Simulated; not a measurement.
# ScF3: response to uniaxial strain along a

An exercise on one series of results from a longer session: the logs are not shown, and one member is left open.

Program: an electronic-structure code. Level of theory: DFT r2SCAN, scalar-relativistic, plane waves, PAW. These are calculated values, not measurements.

2 further runs of the same task are left out: 2 set aside as unsound or not needed.

### The structure to begin with

The structure is cubic, space group Pm-3m (No. 221). Conventional cell: a = 4.030 Å, b = 4.030 Å, c = 4.030 Å, α = 90.00°, β = 90.00°, γ = 90.00°. Sc (site symmetry m-3m) is surrounded by 6 F at 2.02 Å. Around F (site symmetry 4/mmm) lie 2 Sc at 2.02 Å.

Structure file:

```cif
data_structure
_symmetry_space_group_name_H-M 'Pm-3m'
_symmetry_Int_Tables_number 221
_cell_length_a 4.0303
_cell_length_b 4.0303
_cell_length_c 4.0303
_cell_angle_alpha 90.000
_cell_angle_beta 90.000
_cell_angle_gamma 90.000
_cell_volume 65.47
loop_
_atom_site_label
_atom_site_type_symbol
_atom_site_symmetry_multiplicity
_atom_site_Wyckoff_symbol
_atom_site_fract_x
_atom_site_fract_y
_atom_site_fract_z
_atom_site_occupancy
Sc1 Sc 1 a 0.00000 0.00000 0.00000 1
F1 F 3 d 0.50000 0.00000 0.00000 1
```

It is the result of an earlier relaxation at this level (volume 16.37 Å³/atom; gap on the mesh: 6.98 eV).

The unstrained cell comes from an earlier run at this level (4 atoms, E(σ→0) -4578.2019 eV, gap 6.98 eV over the zone).

Set-up of the first run:

Input file input.yaml:

```yaml
crystal:
  lattice:
    - [3.990006455, 0.0, 0.0]
    - [0.0, 4.0403853244, 0.0]
    - [0.0, 0.0, 4.0403853244]
  atoms:
    - { symbol: Sc, position: [0.0, 0.0, 0.0] }
    - { symbol: F, position: [0.5, 0.0, 0.0] }
    - { symbol: F, position: [0.0, 0.5, 0.0] }
    - { symbol: F, position: [0.0, 0.0, 0.5] }
basis:
  ecutwfc: 500
kpoints:
  mp_grid: { grid: [6, 6, 6] }
hamiltonian:
  xc: r2scan
scf:
  occupations: { method: gaussian, width: 0.02 }
output:
  forces: true
  stress: true
  eigenvalues: true
relax:
  adjacent_minimum: "off"
  f_tol: 0.008
  max_steps: 40
  cell: { stress_tol: 0.015, fix: [a, angles] }
```

Command:

```
> dft run input.yaml --threads 1 --pin off --max-ram 2560MiB --backend cpu --events-out ev --progress --plain --runs-dir out
```

Among the steps run: Strain -1.0 %; Seeking the band edges at -1.0 %; At +1.0 %; The gap over the whole zone at +1.0 %; At -2.0 %; Seeking the band edges at -2.0 %; The cell strained by +2.0 %; The gap over the whole zone at +2.0 %; At -3.0 %; Band edges over the zone at -3.0 %; Strain +3.0 %; Seeking the band edges at +3.0 %.

One of the session's tables, all rows but one given; the rest of the session is left out.

It belongs to the step «Energy, stress and gap against strain». Lengths are those of the vectors of the cell that was run; stresses in GPa:

```
strain (%)  ΔE (meV/atom)  a (Å)
      -3.0           13.0  3.909
      -2.0            5.6  3.950
      -1.0            1.3  3.990
      +0.0            0.0  4.030
      +1.0            1.2  4.071
      +2.0              ?      ?
      +3.0           10.6  4.151
```

Q: Estimate the row for strain (%) = +2.0 from the others.

Worked estimate for «ΔE (meV/atom)». A straight line through the neighbours (1.0, 1.2) and (3.0, 10.6) gives 1.2 + (10.6 − 1.2) × (2.0 − 1.0) / (3.0 − 1.0) = 5.9; a parabola fitted to 3 rows on both sides gives 4.7.

**Answer.** ΔE (meV/atom): 4.9; a (Å): 4.111. In «ΔE (meV/atom)» the line misses by +1.0 and the parabola by -0.2.

ΔE is over the unstrained cell. Stress in GPa, positive in compression, on the Cartesian axes of the input.

Time and hardware: 15 timed runs behind this (inputs of 4 atoms) took 7.1 to 71 s of wall time each (median 28 s), on one thread of Arm Neoverse N1 or Intel Xeon Platinum 8488C (Sapphire Rapids). For example: r2SCAN single point, 7.1 s; r2SCAN cell relaxation (7 runs), 16 to 71 s each. The times give a sense of scale, and aren't a controlled comparison. The hosts were shared, so the times are rough. The program was a development build.
